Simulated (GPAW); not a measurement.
Ti:

```
CELL_PARAMETERS angstrom
-1.64100 1.64100 1.64100
1.64100 -1.64100 1.64100
1.64100 1.64100 -1.64100
ATOMIC_POSITIONS crystal
Ti 0.00000 0.00000 0.00000
```

This isn't the form of Ti at room conditions, which is hcp.

* Program: GPAW 26.7.0
* Task: relaxation of cell and atoms
* Functional: PBE
* Dispersion: D4
* Potentials or basis: GPAW PAW data sets (gpaw-data 1.2.1)
* Cutoff: 600 eV
* Basis: pw
* k mesh: 11 × 11 × 11
* Occupations: fermi-dirac, width 0.05 eV
* Spin: no spin polarisation

At the start: pressure -4.8 GPa; volume 17.68 Å³/atom.

Q: Where does the relaxation end?

A: Over 3 steps the energy falls by 8.9 meV/atom and the volume is 16.84 Å³/atom (-4.7 %); space group Im-3m (No. 229, to 0.05 Å).

The path:
```csv
step,energy change (eV),largest force (eV/Å),pressure (GPa),volume (Å³)
1,0.0000,0.0000,-4.82,17.68
2,-0.0072,0.0000,-2.60,17.28
3,-0.0089,0.0000,0.10,16.84
```

Final structure:
```cif
data_structure
_symmetry_space_group_name_H-M 'P 1'
_symmetry_Int_Tables_number 1
_cell_length_a 2.7969
_cell_length_b 2.7969
_cell_length_c 2.7969
_cell_angle_alpha 109.471
_cell_angle_beta 109.471
_cell_angle_gamma 109.471
_cell_volume 16.84
loop_
_atom_site_label
_atom_site_type_symbol
_atom_site_fract_x
_atom_site_fract_y
_atom_site_fract_z
_atom_site_occupancy
Ti1 Ti 0.00000 0.00000 0.00000 1
```

Caveat: the real-space grid changes only in steps as the cell moves; pairwise dispersion overbinds metals, which lowers pressure and volume.

The PBE+D4 cell relaxation behind this took 27 s of wall time on one thread of Arm Neoverse V1. The host was shared, so the time is rough.
